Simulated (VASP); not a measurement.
# TiB: single point with PBE

TiB:

```xyz
2
Lattice="0.0000 2.4798 2.4798 2.4798 0.0000 2.4798 2.4798 2.4798 0.0000" Properties=species:S:1:pos:R:3 pbc="T T T"
Ti    3.7197    3.7197    3.7197
B     0.0000    0.0000    0.0000
```

```
Program                : VASP 6.6.1
Task                   : single point
Functional             : PBE
Potentials or basis    : VASP PAW PBE potentials, release 64 (Ti_sv, B)
Cutoff                 : 520 eV
k mesh                 : 14 × 14 × 14
Occupations            : gaussian, width 0.1 eV
Spin                   : no spin polarisation
Dipole correction      : no
Further INCAR settings : ALGO = Fast; EDIFF = 1e-07; NBANDS = 14
```

```yaml
Pressure: 0.0 GPa
Band_gap_on_the_k_mesh: none (metal or under the smearing width)
```

Levels at points of the mesh, in eV from the Fermi level:
```
           k point  band 5  band 6  band 7  band 8  band 9  band 10  band 11  band 12
(0.00, 0.00, 0.00)   -7.73   -0.98   -0.98   -0.98    2.15     2.15     8.12     8.39
(0.50, 0.00, 0.00)   -5.46   -2.28   -0.54   -0.54    2.54     2.54     3.20     6.36
(0.50, 0.50, 0.00)   -4.66   -2.77    0.68    0.85    0.85     2.84     3.75     3.75
```

Run time: 54 s on 1 thread of Intel(R) Xeon(R) 6975P-C (Granite Rapids) (shared host), peak memory 0.18 GiB.
